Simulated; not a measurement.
Crystal: NaFeO2.

```
Fe Na O
1.0
     1.50900    0.87122    5.33705
    -1.50900    0.87122    5.33705
     0.00000   -1.74245    5.33705
Fe Na O
1 1 2
Direct
  0.50000 0.50000 0.50000
  0.00000 0.00000 0.00000
  0.23486 0.23486 0.23486
  0.76514 0.76514 0.76514
```

The cell is a database's computed one.

- Program: an electronic-structure code
- Task: relaxation of cell and atoms
- Functional: revPBE
- Potentials or basis: built-in PAW
- Cutoff: 420 eV (not typed: the program's choice for these potentials)
- k mesh: 10 × 10 × 10
- Occupations: fermi-dirac, width 0.05 eV
- Spin: collinear spin, ferromagnetic start
- Starting moments: [3.0, 0.0, 0.0, 0.0] μB

At the start: volume 10.52 Å³/atom.

Task: How do energy, volume and symmetry change on relaxing?

Result: It ends after 8 steps and the volume is 11.31 Å³/atom (+7.4 %); space group R-3m (No. 166, to 0.05 Å); moment 4.98 μB per cell.

Step by step:
```
step  energy change (eV)  largest force (eV/Å)  volume (Å³)
   1              0.0000                0.2575        42.10
   2             -0.0568                0.0927        43.67
   3             -0.0682                0.0048        44.92
   4             -0.0680                0.0016        45.02
   5             -0.0814                0.0036        45.02
   6             -0.0811                0.0210        45.23
   7             -0.0811                0.0005        45.23
   8             -0.0818                0.0005        45.23
```

Final structure:
```yaml
crystal:
  lattice:
    - [1.54120, 0.88981, 5.49728]
    - [-1.54120, 0.88981, 5.49728]
    - [0.00000, -1.77962, 5.49728]
  atoms:
    - { symbol: Fe, position: [0.50000, 0.50000, 0.50000] }
    - { symbol: Na, position: [0.00000, 0.00000, 0.00000] }
    - { symbol: O, position: [0.23391, 0.23391, 0.23391] }
    - { symbol: O, position: [0.76609, 0.76609, 0.76609] }
```

Caveat: the plane-wave basis is chosen anew once the cell has moved, so the energies of steps on either side of that aren't comparable; the pressure holds a Pulay correction of +0.5 GPa for the finite cutoff; a cell with one magnetic atom can't hold antiferromagnetic order, which such compounds often take; the PAW data sets come from PBE, with cores solved anew for the run's functional, which leaves a small shift of forces and pressure.

The revPBE cell relaxation behind this (4 atoms in its input) took 17 s (wall time) on 2 threads of AMD EPYC 9R45 (Zen 5), with a peak memory of 0.55 GiB. Command: `dft run input.yaml --threads 2 --pin off --max-ram 5632MiB --backend cpu --events-out ev --progress --plain --runs-dir out`. The host was shared, and the program was a development build.
